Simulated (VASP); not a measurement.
The system is GaAs.

```xyz
4
Lattice="3.9936 0.0000 0.0000 -1.9968 3.4586 0.0000 0.0000 0.0000 6.5861" Properties=species:S:1:pos:R:3 pbc="T T T"
As    1.9968    1.1529    5.7564
As    0.0000    2.3057    2.4633
Ga    1.9968    1.1529    3.2929
Ga    0.0000    2.3057    6.5860
```

Measurements of this composition are mostly on another form, of space group No. 216.

```yaml
Program: VASP 6.6.1
Task: relaxation of cell and atoms
Functional: BLYP
Potentials_or_basis: VASP PAW PBE potentials, release 64 (As, Ga_d)
Cutoff: 600 eV
k_mesh: 8 × 8 × 4
Occupations: fermi-dirac, width 0.05 eV
Spin: no spin polarisation
```

At the start: pressure 6.7 GPa; volume 22.74 Å³/atom.

Q: How do energy, volume and symmetry change on relaxing?

A: Over 5 steps the energy falls by 47.7 meV/atom and the volume is 25.27 Å³/atom (+11.1 %); space group P6_3mc (No. 186, to 0.05 Å).

The path:
```
step  energy change (eV)  largest force (eV/Å)  pressure (GPa)  volume (Å³)
   1              0.0000                0.0245            6.65        90.97
   2             -0.1788                0.0238           -1.29       103.98
   3             -0.1907                0.0138            0.02       101.05
   4             -0.1907                0.0150           -0.08       101.26
   5             -0.1907                0.0011            0.03       101.07
```

Final structure:
```xyz
4
Lattice="4.1357 0.0000 0.0000 -2.0678 3.5816 0.0000 0.0000 0.0000 6.8237" Properties=species:S:1:pos:R:3 pbc="T T T"
As    2.0678    1.1939    5.9638
As    0.0000    2.3877    2.5519
Ga    2.0678    1.1939    3.4121
Ga    0.0000    2.3877    0.0002
```

Caveat: the PAW data sets were made with another functional, which shifts forces and pressure a little.

Cost: the BLYP cell relaxation behind this (4 atoms in its input) took 7.1 min of wall time on one MPI rank of Intel Xeon Platinum 8559C (Emerald Rapids). The command was `mpirun -np 1 vasp_std > vasp.out`. The host was shared, so the time is rough.
